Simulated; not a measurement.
**GaAs with Bi replacing Ga: field gradients at two levels of theory**

Cell: a supercell of GaAs (zinc blende type, F-43m) built from a structure deposited in the COD, with the ions relaxed around the defect (PBE).

Space group F-43m (No. 216); a = 16.9611 Å.

```
site  Wyckoff  site symmetry       x       y       z
  Bi       4a           -43m  0.0000  0.0000  0.0000
 Ga2      48h            ..m  0.1688  0.0012  0.1688
 Ga5      16e            .3m  0.3335  0.8335  0.1665
 Ga9      16e            .3m  0.6667  0.6667  0.3333
Ga15      24f           2.mm  0.5000  0.6664  0.5000
As28      16e            .3m  0.0934  0.9066  0.0934
As29      24g           2.mm  0.2500  0.9165  0.2500
As33      48h            ..m  0.5833  0.7497  0.4167
As41      16e            .3m  0.4167  0.5833  0.4167
As54       4c           -43m  0.7500  0.2500  0.7500
```

One atom of each set is listed; the run and its k-mesh use a cell of 54 atoms with edges of 11.99, 11.99, 11.99 Å.

First run. Computed with an electronic-structure code: DFT, PBE, plane waves and PAW, scalar-relativistic, 420 eV cutoff, Γ-centred 2×2×2 k-points, Fermi–Dirac smearing 0.01 eV.

| site | V_zz (10²¹ V/m²) | η |
| --- | --- | --- |
| Bi | 0.00 | – |
| Ga2 | -1.41 | 0.54 |
| Ga5 | -0.19 | 0.00 |
| Ga9 | -0.057 | 0.00 |
| Ga15 | -0.18 | 0.64 |
| As28 | 4.31 | 0.00 |
| As29 | -1.24 | 0.02 |
| As33 | -0.34 | 0.31 |
| As41 | -0.080 | 0.00 |

Second run. The same atoms and settings, except that the functional is r2SCAN and the cutoff is 500 eV.

(1) What does the second run give?

Answers

(1) 

```json
{"site": "Bi", "V_zz": "0.00", "η": "–", "change of V_zz": "0.00"}
{"site": "Ga2", "V_zz": "-1.43", "η": "0.29", "change of V_zz": "-0.02"}
{"site": "Ga5", "V_zz": "-0.11", "η": "0.00", "change of V_zz": "+0.08"}
{"site": "Ga9", "V_zz": "-0.008", "η": "0.00", "change of V_zz": "+0.05"}
{"site": "Ga15", "V_zz": "-0.16", "η": "0.62", "change of V_zz": "+0.02"}
{"site": "As28", "V_zz": "1.66", "η": "0.00", "change of V_zz": "-2.65"}
{"site": "As29", "V_zz": "-1.75", "η": "0.08", "change of V_zz": "-0.51"}
{"site": "As33", "V_zz": "-0.23", "η": "0.08", "change of V_zz": "+0.11"}
{"site": "As41", "V_zz": "-0.15", "η": "0.00", "change of V_zz": "-0.07"}
```

The largest change of V_zz is on As28, from 4.31 to 1.66. In per cent, |V_zz| changes by -62 on As (all sites that start above 2). Where |V_zz| stays above 0.1, η moves most on Ga2, from 0.54 to 0.29. Other sites without a gradient aren't listed.

The run isn't spin-polarised, and a state with spin may lie lower. The defect repeats with the cell of 54 atoms, so it feels its images: sites between two images don't show the values beside a lone defect, and zeros or small values of η there can come from the images' arrangement. The relaxation keeps the site symmetry -43m of the start, so the impurity can't leave its site; a distortion that would localise the partly filled state isn't explored. The defect cell has no gap above 0.1 eV on its mesh, so the values can hang on the smearing and the k-mesh. Without spin–orbit coupling the gradients at and beside Bi can be off by some per cent, at some sites by more.

Timing: of two timed runs behind this (inputs of 54 atoms), the shorter needed 2.4 min of wall time and the longer 3.6 min, on 4 threads of Arm Neoverse V1. Launch command: `dft run input.yaml --threads 4 --pin off --max-ram 10240MiB --backend cpu --events-out ev --progress --plain --runs-dir out`. The hosts were shared, and the program was a development build.
